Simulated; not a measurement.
Input and command of a calculation (plane waves; scalar-relativistic PAW potentials unless the input names others):

```yaml
crystal:
  lattice:
    - [8.40862091, 0.0, 0.0]
    - [0.0, 8.40862091, 0.0]
    - [0.0, 0.0, 5.43691682]
  atoms:
    - { symbol: Mn, position: [0.0, 0.0, 0.0], spin: 4.0 }
    - { symbol: Mn, position: [0.5, 0.5, 0.5], spin: 4.0 }
    - { symbol: O, position: [0.3054516535, 0.3054516535, 0.0] }
    - { symbol: O, position: [0.1945483465, 0.8054516535, 0.5] }
    - { symbol: O, position: [0.6945483465, 0.6945483465, 0.0] }
    - { symbol: O, position: [0.8054516535, 0.1945483465, 0.5] }
basis:
  ecutwfc: 500
kpoints:
  mp_grid: { grid: [8, 8, 12] }
hamiltonian:
  xc: r2scan
scf:
  occupations: { method: gaussian, width: 0.1 }
  max_iter: 75
output:
  forces: true
  eigenvalues: true
  stress: true
magnetization:
  spin_polarized: true
```

```bash
dft run input.yaml --threads 2 --pin off --max-ram 5120MiB --backend cpu --events-out ev --progress --plain --runs-dir out
```

Abridged log:
```
Basis set: ecut = 500 eV, 9783 PW (Γ), exchange–correlation on 256×256×160 points (64 copies of the dense FFT grid, shifted against one another)
Bands: 38, of which v1, the nominal top of the filled ones, is band 27 counted from 1 (26 counted from 0)
Symmetry: 16 space group operations
k-points: 105 of 768
SCF iter   1: F=—  HF=-10057.903831 eV  |F-HF|=—  |Δ(HF+E_count)|=         —  Δρ=9.34e-2 (↑8.46e-2 ↓9.34e-2) dr2=1.59e2  dr2_τ=6.63e-1  dr2_m=1.69e-1  M=7.202 μB ∫|m|=7.368 μB  β_m=1.00  ethr=3.10e-3  ⟨swp⟩=6.4  Hψ=31475  notcnv=0
Mixer restart at iter 1: flushing history
SCF iter   2: F=—  HF=-10051.843019 eV  |F-HF|=—  |Δ(HF+E_count)|=    6.06e0  Δρ=4.84e-2 (↑3.90e-2 ↓4.84e-2) dr2=1.41e1  dr2_τ=9.99e-1  dr2_m=4.22e0  M=10.357 μB ∫|m|=11.525 μB  β_m=0.97  ethr=3.10e-3  ⟨swp⟩=4.1  Hψ=22656  notcnv=0  κ⁻¹=1.0e0(r=1)
SCF iter   3: F=—  HF=-10051.500308 eV  |F-HF|=—  |Δ(HF+E_count)|=   3.43e-1  Δρ=3.22e-2 (↑2.89e-2 ↓3.22e-2) dr2=3.06e0  dr2_τ=1.78e-1  dr2_m=2.54e0  M=7.207 μB ∫|m|=12.963 μB  β_m=1.00  ethr=3.10e-3  ⟨swp⟩=2.5  Hψ=16610  notcnv=0  defer=142  κ⁻¹=2.6e-2(r=2)
SCF iter   4: F=—  HF=-10054.067035 eV  |F-HF|=—  |Δ(HF+E_count)|=    2.57e0  Δρ=2.46e-2 (↑2.46e-2 ↓2.37e-2) dr2=1.57e0  dr2_τ=1.06e-1  dr2_m=1.39e0  M=6.000 μB ∫|m|=14.138 μB  β_m=1.00  ethr=3.10e-3  ⟨swp⟩=2.0  Hψ=15801  notcnv=0  defer=210  κ⁻¹=1.4e-3(r=3)
SCF iter   5: F=—  HF=-10056.242300 eV  |F-HF|=—  |Δ(HF+E_count)|=    2.18e0  Δρ=7.13e-3 (↑4.29e-3 ↓7.13e-3) dr2=1.36e-1  dr2_τ=8.81e-3  dr2_m=4.24e-2  M=6.000 μB ∫|m|=15.834 μB  β_m=1.00  ethr=2.91e-3  ⟨swp⟩=2.6  Hψ=14663  notcnv=0  defer=210  κ⁻¹=6.0e-4(r=4)
SCF iter   6: F=—  HF=-10059.006364 eV  |F-HF|=—  |Δ(HF+E_count)|=         —  Δρ=1.12e-2 (↑1.12e-2 ↓8.35e-3) dr2=1.66e-1  dr2_τ=2.68e-2  dr2_m=3.13e-1  M=5.657 μB ∫|m|=16.860 μB  β_m=1.00  ethr=2.51e-4  ⟨swp⟩=2.9  Hψ=16099  notcnv=0  defer=210
Mixer restart at iter 6: flushing history
SCF iter   7: F=—  HF=-10058.545191 eV  |F-HF|=—  |Δ(HF+E_count)|=   4.61e-1  Δρ=9.38e-3 (↑7.40e-3 ↓9.38e-3) dr2=1.32e0  dr2_τ=1.51e-2  dr2_m=1.54e-2  M=6.000 μB ∫|m|=16.776 μB  β_m=1.00  ethr=9.26e-5  ⟨swp⟩=3.8  Hψ=19011  notcnv=0  defer=210
SCF iter   8: F=—  HF=-10058.517286 eV  |F-HF|=—  |Δ(HF+E_count)|=   2.79e-2  Δρ=2.84e-3 (↑2.18e-3 ↓2.84e-3) dr2=3.79e-2  dr2_τ=5.00e-3  dr2_m=1.80e-2  M=6.000 μB ∫|m|=17.119 μB  β_m=1.00  ethr=9.26e-5  ⟨swp⟩=3.1  Hψ=19300  notcnv=0  defer=420  κ⁻¹=1.0e0(r=1)
   ...
SCF iter  19: F=—  HF=-10057.560823 eV  |F-HF|=—  |Δ(HF+E_count)|=   1.96e-1  Δρ=6.81e-3 (↑6.81e-3 ↓4.94e-3) dr2=1.43e-1  dr2_τ=1.49e-2  dr2_m=4.12e-2  M=14.180 μB ∫|m|=14.916 μB  β_m=1.00  ethr=9.26e-5  ⟨swp⟩=3.2  Hψ=19371  notcnv=0  defer=210  κ⁻¹=1.0e0(r=1)
SCF iter  20: F=—  HF=-10057.589955 eV  |F-HF|=—  |Δ(HF+E_count)|=   2.91e-2  Δρ=3.78e-3 (↑3.17e-3 ↓3.78e-3) dr2=3.94e-2  dr2_τ=3.26e-3  dr2_m=9.55e-3  M=14.268 μB ∫|m|=14.897 μB  β_m=1.00  ethr=9.26e-5  ⟨swp⟩=2.0  Hψ=14490  notcnv=0  defer=210  κ⁻¹=2.9e-2(r=2)
SCF iter  21: F=—  HF=-10057.655864 eV  |F-HF|=—  |Δ(HF+E_count)|=   6.59e-2  Δρ=3.19e-3 (↑1.84e-3 ↓3.19e-3) dr2=9.43e-3  dr2_τ=1.95e-3  dr2_m=1.46e-2  M=14.515 μB ∫|m|=14.923 μB  β_m=1.00  ethr=7.29e-5  ⟨swp⟩=2.0  Hψ=13684  notcnv=0  defer=210  κ⁻¹=6.5e-3(r=3)
SCF iter  22: F=—  HF=-10057.711070 eV  |F-HF|=—  |Δ(HF+E_count)|=         —  Δρ=4.88e-3 (↑2.97e-3 ↓4.88e-3) dr2=1.46e-2  dr2_τ=4.19e-3  dr2_m=4.96e-2  M=14.930 μB ∫|m|=15.143 μB  ethr=1.75e-5  ⟨swp⟩=2.0  Hψ=13509  notcnv=0  defer=210
Mixer restart at iter 22: flushing history
SCF iter  23: F=—  HF=-10058.551153 eV  |F-HF|=—  |Δ(HF+E_count)|=         —  Δρ=9.97e-6 (↑9.97e-6 ↓7.22e-6) dr2=3.29e-7  dr2_τ=3.53e-8  dr2_m=3.17e-8  M=6.000 μB ∫|m|=17.397 μB  β_m=1.00  ethr=1.81e-9  ⟨swp⟩=4.6  Hψ=16818  notcnv=0  defer=210
SCF iter  24: F=—  HF=-10058.551154 eV  |F-HF|=—  |Δ(HF+E_count)|=   1.01e-6  Δρ=7.13e-6 (↑7.13e-6 ↓5.55e-6) dr2=1.77e-7  dr2_τ=2.09e-8  dr2_m=1.63e-8  M=6.000 μB ∫|m|=17.397 μB  β_m=1.00  ethr=6.09e-10  ⟨swp⟩=2.0  Hψ=14510  notcnv=0  defer=210  κ⁻¹=1.0e0(r=1)
SCF iter  25: F=—  HF=-10058.551155 eV  |F-HF|=—  |Δ(HF+E_count)|=   1.33e-6  Δρ=2.87e-6 (↑2.87e-6 ↓1.51e-6) dr2=2.14e-8  dr2_τ=9.19e-10  dr2_m=5.04e-9  M=6.000 μB ∫|m|=17.397 μB  β_m=1.00  ethr=3.28e-10  ⟨swp⟩=2.0  Hψ=13718  notcnv=0  defer=210  κ⁻¹=6.7e-2(r=2)
SCF iter  26: F=-10058.551155 eV  HF=-10058.551155 eV  |F-HF|=9.48e-9  |Δ(HF+E_count)|=   8.29e-8  Δρ=2.44e-6 (↑2.44e-6 ↓1.03e-6) dr2=1.39e-8  dr2_τ=1.30e-10  dr2_m=2.31e-9  M=6.000 μB ∫|m|=17.397 μB  ethr=3.97e-11  ⟨swp⟩=5.8  Hψ=28324  notcnv=0
SCF 1 converged in 26 iterations: F = -10058.551155 eV  dr2 = 1.39e-8
this state was not tested for a lower state beside it, because the mixer in use, unlike msr1, does not test its closes by its own steps (another_mixer; see scf.mixing.algorithm and scf.lower_state_search)
SCF converged after 26 iterations
Magnetization: 6.0000 μB (30.0000 up, 24.0000 down)
Absolute magnetization: 17.3966 μB (∫|ρ↑−ρ↓|, with the PAW one-centre terms)
Spin contamination: 5.3640 ħ² per cell (⟨S²⟩ above its minimum at these occupations)
Per-site moments (μB) at R_I (Å): [(5.43516900, 1.47247157), (5.43516900, 1.47247157), (-1.39630567, 1.47247157), (-1.39630567, 1.47247157), (-1.39630567, 1.47247157), (-1.39630567, 1.47247157)]
Free energy (F): -10058.551155 eV
Harris-Foulkes:  -10058.551155 eV  (|F-HF|=9.48e-9)
Internal energy: -10058.533901 eV  (E = F + TS)
E sigma→0 (E₀):  -10058.542528 eV
Entropy (-TS):   -0.017255 eV (-2.876 meV/atom)
Fermi energy:    -2.979757 eV
--- Forces (eV/Å), atoms counted from 1 ---
  atom   1  Mn     0.00000000     0.00000000     0.00000000
  atom   2  Mn     0.00000000     0.00000000     0.00000000
  atom   3  O      0.17736562     0.17736562     0.00000000
  atom   4  O     -0.17736562     0.17736562     0.00000000
  atom   5  O     -0.17736562    -0.17736562     0.00000000
  atom   6  O      0.17736562    -0.17736562     0.00000000
--- Stress (GPa, compression-positive) ---
       -2.927635       0.000000       0.000000
        0.000000      -2.927635       0.000000
        0.000000       0.000000      -3.930372
  P = ⅓ Tr σ = -3.2619 GPa (-32.619 kbar)
```

**Question.** The run was meant for a cell not far from equilibrium. What is wrong with this input?

**Answer.** The fault is a lattice typed in bohr (lattice vectors times 1.890). Setting it back cures it. The run converged all the same, with an energy at zero smearing 4.2 eV/atom above the reference's, pressure -3.26 GPa, largest force 0.251 eV/Å, no gap on the mesh, so convergence alone doesn't show that an input is right. A reference run of the cell with lattice vectors 4.4497 0.0000 0.0000; 0.0000 4.4497 0.0000; 0.0000 0.0000 2.8771 Å and the atoms in their places converged with pressure -6.70 GPa, largest force 0.049 eV/Å, gap on the mesh 0.11 eV.

Time: 6.1 min on 2 threads of Arm Neoverse V2 (shared host), peak memory 4.1 GiB.